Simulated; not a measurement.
# Na$_{3}$P: the relaxed cell by functional

The starting cell is an entry of the Crystallography Open Database (1937):

```
Na P
1.0
     4.98000    0.00000    0.00000
    -2.49000    4.31281    0.00000
     0.00000    0.00000    8.79700
Na P
6 2
Direct
  0.00000 0.00000 0.25000
  0.00000 0.00000 0.75000
  0.33333 0.66667 0.58300
  0.66667 0.33333 0.08300
  0.33333 0.66667 0.91700
  0.66667 0.33333 0.41700
  0.33333 0.66667 0.25000
  0.66667 0.33333 0.75000
```

Atoms and cell were relaxed at zero pressure with plane-wave PAW DFT (one set of PAW datasets, made under PBE, for all functionals; 420 eV; 6×6×4 Γ-centred mesh, fermi-dirac occupations of width 0.020 eV; no spin polarisation, no spin-orbit coupling, no dispersion correction), keeping the symmetry (P6_3/mmc, No. 194).

Task: How do the functionals compare with each other and with the entry?

Result: The relaxed conventional cells:

```json
{"functional": "LDA", "a (Å)": "4.835", "c (Å)": "8.610", "volume (Å³/atom)": "21.79", "formation energy (eV/atom)": "-0.377"}
{"functional": "PBEsol", "a (Å)": "4.924", "c (Å)": "8.772", "volume (Å³/atom)": "23.03", "formation energy (eV/atom)": "-0.338"}
{"functional": "PBE", "a (Å)": "4.966", "c (Å)": "8.847", "volume (Å³/atom)": "23.62", "formation energy (eV/atom)": "-0.357"}
{"functional": "the entry", "a (Å)": "4.980", "c (Å)": "8.797", "volume (Å³/atom)": "23.62", "formation energy (eV/atom)": "–"}
```

LDA gives the smallest volume and PBE the largest, 8.4 % more, the usual order, since LDA overbinds and PBE's gradient terms loosen the lattice. Against the entry's volume: LDA -7.7 %, PBEsol -2.5 %, PBE +0.0 %. No verdict is drawn from this: the entry is old or was flagged in a check, so the entry may be off as well as the functionals. The formation energies span 0.04 eV an atom, lowest under LDA.

Caveats: each relaxation keeps the start's symmetry, so a distorted cell may lie lower; computed cells are at 0 K with fixed nuclei, while the entry holds thermal expansion, often some tenths of a per cent in volume and more in soft crystals; an old entry, and the compound itself may be in doubt; formation energies are at zero smearing against the elements' usual phases under the same functional, gases as free molecules, uncorrected.

Timing: 4 timed runs behind this (inputs of 8 atoms) needed 15 to 39 s of wall time each, on 2 threads of Arm Neoverse V1. Launch command: `dft run input.yaml --threads 2 --pin off --max-ram 5632MiB --backend cpu --events-out ev --progress --plain --runs-dir out`. The hosts were shared with other jobs. The program was a development build.
